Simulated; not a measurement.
**Comparing deformations in Al$_{2}$O$_{3}$**

Theory: DFT LDA, scalar-relativistic, plane waves, PAW. Cutoff 420 eV, Γ-centred 12×12×12 k-points, Gaussian smearing of 0.05 eV. No spin polarisation. Energies are free energies at this smearing, counted from the undisturbed cell; pressure is positive in compression.

Reference structure (relaxed at this level; this form isn't the usual structure):

```yaml
crystal:
  lattice:
    - [1.49411, 0.86262, 5.71797]
    - [-1.49411, 0.86262, 5.71797]
    - [0.00000, -1.72524, 5.71797]
  atoms:
    - { symbol: Al, position: [0.80702, 0.80702, 0.80702] }
    - { symbol: Al, position: [0.30666, 0.30666, 0.30666] }
    - { symbol: O, position: [0.97186, 0.97186, 0.97186] }
    - { symbol: O, position: [0.41789, 0.41789, 0.41789] }
    - { symbol: O, position: [0.19357, 0.19357, 0.19357] }
```

The cell is strained by ε times a Voigt pattern (xx, yy, zz, yz, xz, xy; engineering shear) with fractional coordinates fixed. τ = (1/V0) dE/dε comes from the stress tensor. Of each scan, only the three points used here are listed.

```
           pattern        ε  τ (GPa)
(0, 0, 0, 0, 0, 1)  -0.0100    -1.78
(0, 0, 0, 0, 0, 1)   0.0000     0.00
(0, 0, 0, 0, 0, 1)   0.0100     1.78
(0, 1, 0, 0, 0, 0)  -0.0200   -10.85
(0, 1, 0, 0, 0, 0)   0.0000     0.01
(0, 1, 0, 0, 0, 0)   0.0100     4.86
```

Q: Which constants do the scans give, and which deformation costs least for the same size of strain tensor?

A: The slope dτ/dε at zero (parabola through three points) is pᵀCp: (0, 0, 0, 0, 0, 1) gives C66 = 178 GPa; (0, 1, 0, 0, 0, 0) gives C22 = 505 GPa. The size of the strain tensor, ε:ε, is ε² times 0.5, 1.0. Per unit of it the stiffnesses are 356, 505 GPa, so (0, 0, 0, 0, 0, 1) is the softest of these: at ε:ε = (1 %)² the quadratic term costs 0.98 meV/atom against 1.39 for the stiffest. These are clamped-ion values.

Forces appear on the atoms along this scan, and letting them relax would lower the energy and soften the response.

Cost: 13 of the runs behind this (LDA single point; inputs of 5 atoms) took 21 s to 2.2 min of wall time each (median 86 s), on 1 to 2 threads of Intel Xeon at 2.5 GHz (Skylake/Cascade Lake). Launch command of the longest: `dft run input.yaml --threads 1 --pin off --max-ram 2560MiB --backend cpu --events-out ev --progress --plain --runs-dir out`. The hosts were shared, and the program was a development build.
